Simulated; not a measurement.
Computed with DFT PBE, scalar-relativistic, plane waves, PAW.

Cutoff 420 eV; k points 15×15×15 on the computed 4-atom cell (Γ-centred); Gaussian smearing, width 0.10 eV; no spin polarisation.

Structure with the computed forces (eV/Å) in the last three columns:

```xyz
4
Lattice="1.6746 0.9668 5.4524 -1.6746 0.9668 5.4524 0.0000 -1.9336 5.4524" Properties=species:S:1:pos:R:3:forces:R:3 pbc="T T T" pressure_GPa=-26.78
Zr    0.0000    0.0000    8.1787    0.0000    0.0000    0.0000
Nb    0.0000    0.0000    0.0000    0.0000    0.0000    0.0000
N     0.0000    0.0000   12.4043    0.0000    0.0000   -0.9810
N     0.0000    0.0000    3.9531    0.0000    0.0000    0.9810
```

Stress tensor (GPa, compression positive):

```
-27.11   0.00   0.00
  0.00 -27.11   0.00
  0.00   0.00 -26.14
```

Spin polarisation was left out, and a magnetic state may lie lower.

The PBE single point behind this (4 atoms in its input) took 28 s of wall time on one thread (processor not recorded). The program was a development build.
